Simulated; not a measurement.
Na2SnF6 — ²³Na NMR of the central transition

Cell: a computed structure from the Materials Project (it need not be an observed phase).

Space group P4_2/mnm (No. 136); a = 5.0226, c = 10.0306 Å.

```csv
site,Wyckoff,site symmetry,x,y,z
Na,4e,2.mm,0.0000,0.0000,0.3362
Sn,2a,m.mm,0.0000,0.0000,0.0000
F7,4f,m.2m,0.7208,0.7208,0.0000
F11,8j,..m,0.6877,0.6877,0.3537
```

One atom of each set is listed.

Method: Kohn–Sham DFT, r2SCAN, plane waves and PAW, scalar-relativistic, 500 eV cutoff, Γ-centred 4×4×2 k-points, Fermi–Dirac smearing 0.02 eV.

²³Na has I = 3/2 and Q = 104.0 mb (Pyykkö 2018); at 11.7 T its Larmor frequency is ν₀ = 131.8 MHz. Only the quadrupole interaction is simulated: positions count from each site's isotropic chemical shift, and J coupling is left out, as are shift anisotropy and dipolar coupling, which fast spinning averages.

Task: Simulate the second-order pattern (fast magic-angle spinning, Gaussian broadening 0.04 kHz) of site Na (6 F at 2.22–2.33 Å).

Result: The calculation gives C_Q = -1.26 MHz and η = 0.91, so ν_Q = 0.629 MHz and the centre of gravity lies at -2.91 ppm (-0.383 kHz).

```json
{"offset (kHz)": "-0.9043", "height": "0"}
{"offset (kHz)": "-0.8797", "height": "1"}
{"offset (kHz)": "-0.8551", "height": "4"}
{"offset (kHz)": "-0.8306", "height": "10"}
{"offset (kHz)": "-0.8060", "height": "15"}
{"offset (kHz)": "-0.7814", "height": "17"}
{"offset (kHz)": "-0.7568", "height": "18"}
{"offset (kHz)": "-0.7322", "height": "18"}
{"offset (kHz)": "-0.7076", "height": "19"}
{"offset (kHz)": "-0.6830", "height": "20"}
{"offset (kHz)": "-0.6584", "height": "21"}
{"offset (kHz)": "-0.6338", "height": "22"}
{"offset (kHz)": "-0.6092", "height": "23"}
{"offset (kHz)": "-0.5847", "height": "24"}
{"offset (kHz)": "-0.5601", "height": "26"}
{"offset (kHz)": "-0.5355", "height": "28"}
{"offset (kHz)": "-0.5109", "height": "32"}
{"offset (kHz)": "-0.4863", "height": "47"}
{"offset (kHz)": "-0.4617", "height": "73"}
{"offset (kHz)": "-0.4371", "height": "94"}
{"offset (kHz)": "-0.4125", "height": "100"}
{"offset (kHz)": "-0.3879", "height": "92"}
{"offset (kHz)": "-0.3633", "height": "74"}
{"offset (kHz)": "-0.3388", "height": "60"}
{"offset (kHz)": "-0.3142", "height": "53"}
{"offset (kHz)": "-0.2896", "height": "47"}
{"offset (kHz)": "-0.2650", "height": "43"}
{"offset (kHz)": "-0.2404", "height": "40"}
{"offset (kHz)": "-0.2158", "height": "38"}
{"offset (kHz)": "-0.1912", "height": "35"}
{"offset (kHz)": "-0.1666", "height": "34"}
{"offset (kHz)": "-0.1420", "height": "32"}
{"offset (kHz)": "-0.1174", "height": "31"}
{"offset (kHz)": "-0.0929", "height": "29"}
{"offset (kHz)": "-0.0683", "height": "28"}
{"offset (kHz)": "-0.0437", "height": "27"}
{"offset (kHz)": "-0.0191", "height": "22"}
{"offset (kHz)": "0.0055", "height": "9"}
{"offset (kHz)": "0.0301", "height": "1"}
{"offset (kHz)": "0.0547", "height": "0"}
```

The run behind this (18 atoms in its input) took 78 s on one thread of Intel Xeon Platinum 8488C (Sapphire Rapids). The command was `dft run input.yaml --threads 1 --pin off --max-ram 2560MiB --backend cpu --events-out ev --progress --plain --runs-dir out`. The host was shared, so the time is rough. The program was a development build.
